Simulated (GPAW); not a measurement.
Input of a GPAW 26.7.0 run:

The input run.py:

```python
from ase import Atoms
from ase.calculators.mixing import SumCalculator
from ase.filters import FrechetCellFilter
from ase.io import write
from ase.optimize import BFGS
from ase.units import GPa
from dftd3.ase import DFTD3
from gpaw import GPAW, PW, setup_paths

setup_paths.insert(0, '.')

atoms = Atoms(['Mo'],
              cell=[[-1.5838089719, 1.5838089719, 1.5838089719],
                    [1.5838089719, -1.5838089719, 1.5838089719],
                    [1.5838089719, 1.5838089719, -1.5838089719]],
              scaled_positions=[[0.0, 0.0, 0.0]],
              pbc=True)

calc = GPAW(mode=PW(600),
            xc='BLYP',
            kpts={'size': (12, 12, 12), 'gamma': True},
            occupations={'name': 'fermi-dirac', 'width': 0.05},
            nbands=16,
            convergence={'density': 1e-05, 'forces': 0.0001},
            eigensolver='davidson',
            maxiter=150,
            txt='gpaw.txt')
atoms.calc = SumCalculator([calc, DFTD3(method='blyp', damping='d3bj')])
opt = BFGS(FrechetCellFilter(atoms, scalar_pressure=2 * GPa), trajectory='relax.traj', logfile='-')
done = opt.run(fmax=0.01, steps=60)
calc.write('gs.gpw')
write('result.traj', atoms)
print('Converged:', done)
print('Cell:', atoms.cell.cellpar().round(4))
print('Volume:', round(atoms.get_volume(), 4))
print(atoms.get_scaled_positions().round(5))
```

Potentials or basis: PAW data sets generated in the run's folder for this functional, pw.

The run is started by

```console
$ gpaw-setup -f BLYP Mo
$ OMP_NUM_THREADS=1 python run.py
```

(1) Predict the relaxed volume.

(2) Predict the dispersion energy per atom.

(3) What does it give for the relaxed cell?

Answers

(1) 15.12 Å³/atom.

(2) -1.742 eV.

(3) a = 2.698 Å, b = 2.698 Å, c = 2.698 Å, α = 109.47°, β = 109.47°, γ = 109.47°.

Caveat: the real-space grid changes only in steps as the cell moves; pairwise dispersion overbinds metals, which lowers pressure and volume.

Run time: the BLYP+D3(BJ) cell relaxation behind this needed 27 s of wall time on one thread of Arm Neoverse V1. The host was shared with other jobs, which can slow a run.
